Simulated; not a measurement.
# TaS2 (P6_3/mmc): a single-point run

The task is a single-point run on TaS2 (P6_3/mmc). The structure is shown as the input types it.

Method: DFT PBE, scalar-relativistic, plane waves, PAW.

2 further runs of the same task are left out: 2 that didn't finish.

## 1. Starting point

The structure is hexagonal, space group P6_3/mmc (No. 194). The conventional cell has a = 3.342 Å, b = 3.342 Å, c = 13.969 Å, α = 90.00°, β = 90.00°, γ = 120.00°. Ta (site symmetry -6m2) has 6 S at 2.48 Å as nearest neighbours. S (site symmetry 3m) has 3 Ta at 2.48 Å as nearest neighbours.

As a file:

```cif
data_structure
_symmetry_space_group_name_H-M 'P6_3/mmc'
_symmetry_Int_Tables_number 194
_cell_length_a 3.3417
_cell_length_b 3.3417
_cell_length_c 13.9694
_cell_angle_alpha 90.000
_cell_angle_beta 90.000
_cell_angle_gamma 120.000
_cell_volume 135.10
loop_
_atom_site_label
_atom_site_type_symbol
_atom_site_symmetry_multiplicity
_atom_site_Wyckoff_symbol
_atom_site_fract_x
_atom_site_fract_y
_atom_site_fract_z
_atom_site_occupancy
Ta1 Ta 2 b 0.00000 0.00000 0.25000 1
S1 S 4 f 0.33333 0.66667 0.13811 1
```

## 2. Input and run

input.yaml reads:

```yaml
crystal:
  lattice:
    - [3.341734498448, 0.0, 0.0]
    - [-1.670867249224, 2.894026968359, 0.0]
    - [0.0, 0.0, 13.9694076302]
  atoms:
    - { symbol: Ta, position: [0.0, 0.0, 0.25], spin: 1.0 }
    - { symbol: Ta, position: [0.0, 0.0, 0.75], spin: 1.0 }
    - { symbol: S, position: [0.3333333333333, 0.6666666666667, 0.138110869] }
    - { symbol: S, position: [0.6666666666667, 0.3333333333333, 0.638110869] }
    - { symbol: S, position: [0.3333333333333, 0.6666666666667, 0.361889131] }
    - { symbol: S, position: [0.6666666666667, 0.3333333333333, 0.861889131] }
basis:
  ecutwfc: 420
  ecutrho_ratio: 4
kpoints:
  mp_grid: { grid: [10, 10, 2] }
hamiltonian:
  xc: pbe
scf:
  occupations: { method: gaussian, width: 0.05 }
  mixing: { algorithm: anderson, beta: 0.005, ndim: 1 }
  max_iter: 100
output:
  forces: true
  stress: true
magnetization:
  spin_polarized: true
```

On the command line:

```bash
> dft run input.yaml --threads 4 --pin off --max-ram 7168MiB --backend cpu --events-out ev --progress --plain --runs-dir out
```

**Question.** How will this run end, and is anything wrong with its input?

The program finished normally, with warnings (stability check not made). That alone doesn't make the input a sound one.

Look at the input: scf.mixing.algorithm is anderson; scf.mixing.beta is 0.005; scf.mixing.ndim is 1. The risk: mixing too weak. The residual crept for many cycles and then fell at once, which so weak a step can't do by itself: the program changed its mixing. Several mixing settings were changed at once, so this run can't tell how much each is to blame.

To check: delete scf.mixing.algorithm, scf.mixing.beta and scf.mixing.ndim (the default then holds).

Cost: of two timed runs behind this (inputs of 6 atoms), the shorter needed 18 s of wall time and the longer 21 s, on 4 threads of Intel Xeon 6975P-C (Granite Rapids). The hosts were shared, so the times are rough. The program was a development build.
